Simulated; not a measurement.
BaFeO3:

```
Ba Fe O
1.0
     4.02000    0.00000    0.00000
     0.00000    4.02000    0.00000
     0.00000    0.00000    4.02000
Ba Fe O
1 1 3
Direct
  0.00000 0.00000 0.00000
  0.50000 0.50000 0.50000
  0.50000 0.00000 0.50000
  0.00000 0.50000 0.50000
  0.50000 0.50000 0.00000
```

| Item | Value |
| --- | --- |
| Program | unnamed code |
| Task | relaxation of cell and atoms |
| Functional | PBE |
| Dispersion | D4 |
| Potentials or basis | built-in PAW |
| Cutoff | 420 eV (not typed: the program's choice for these potentials) |
| k mesh | 7 × 7 × 7 |
| Occupations | fermi-dirac, width 0.05 eV |
| Spin | collinear spin, ferromagnetic start |
| Starting moments | [0.0, 3.0, 0.0, 0.0, 0.0] μB |

At the start: volume 12.99 Å³/atom.

Q: Where does the relaxation end?

A: It ends after 7 steps and the volume is 12.17 Å³/atom (-6.3 %); space group Pm-3m (No. 221, to 0.05 Å); moment 3.81 μB per cell.

The path:
```
step  energy change (eV)  largest force (eV/Å)  volume (Å³)
   1              0.0000                0.0000        64.96
   2             -0.1208                0.0000        61.53
   3             -0.1255                0.0000        60.90
   4             -0.1253                0.0000        60.97
   5             -0.1145                0.0000        60.97
   6             -0.1150                0.0000        60.84
   7             -0.1147                0.0000        60.84
```

Final structure:
```yaml
crystal:
  lattice:
    - [3.93313, 0.00000, 0.00000]
    - [0.00000, 3.93313, 0.00000]
    - [0.00000, 0.00000, 3.93313]
  atoms:
    - { symbol: Ba, position: [0.00000, 0.00000, 0.00000] }
    - { symbol: Fe, position: [0.50000, 0.50000, 0.50000] }
    - { symbol: O, position: [0.50000, 0.00000, 0.50000] }
    - { symbol: O, position: [0.00000, 0.50000, 0.50000] }
    - { symbol: O, position: [0.50000, 0.50000, 0.00000] }
```

Caveat: the plane-wave basis is chosen anew once the cell has moved, so the energies of steps on either side of that aren't comparable; the pressure holds a Pulay correction of +0.6 GPa for the finite cutoff; a cell with one magnetic atom can't hold antiferromagnetic order, which such compounds often take; pairwise dispersion overbinds metals, which lowers pressure and volume.

Run time: the PBE+D4 cell relaxation behind this (5 atoms in its input) needed 8.4 s of wall time on 2 threads of AMD EPYC 9R45 (Zen 5), with a peak memory of 0.47 GiB. The command was `dft run input.yaml --threads 2 --pin off --max-ram 5632MiB --backend cpu --events-out ev --progress --plain --runs-dir out`. The host was shared, and the program was a development build.
